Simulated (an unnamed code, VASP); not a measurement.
## Two plane-wave programs on TiAl3

```
Ti Al
1.0
    -1.98764    1.98764    4.51590
     1.98764   -1.98764    4.51590
     1.98764    1.98764   -4.51590
Ti Al
1 3
Cartesian
  0.0000 0.0000 0.0000
  0.0000 0.0000 4.5159
  0.0000 1.9876 2.2580
  1.9876 0.0000 2.2580
```

Alike in both runs: task single point; functional PBE; k mesh 14 × 14 × 14; occupations gaussian, width 0.1 eV; no spin polarisation.

|  | VASP | unnamed code |
| --- | --- | --- |
| version | VASP 6.6.1 | unnamed code |
| potentials or method | VASP PAW PBE potentials, release 64 (Ti_sv, Al) | scalar-relativistic, plane waves, PAW |
| plane-wave cutoff (eV) | 520 | 420 |
| valence electrons in the cell | 21 | 21 |

|  | VASP | unnamed code | unnamed code less VASP |
| --- | --- | --- | --- |
| gap on the k mesh at the Fermi level (eV) | none | none | - |
| pressure (GPa) | -9.4 | -9.4 | +0.05 |
| largest component of the traceless stress (GPa) | 0.80 | 0.80 | +0.001 |

A gap of «none» marks a metal or a gap that the smearing closes. With one functional, cell and mesh, what is left measures potentials, basis and numerics.
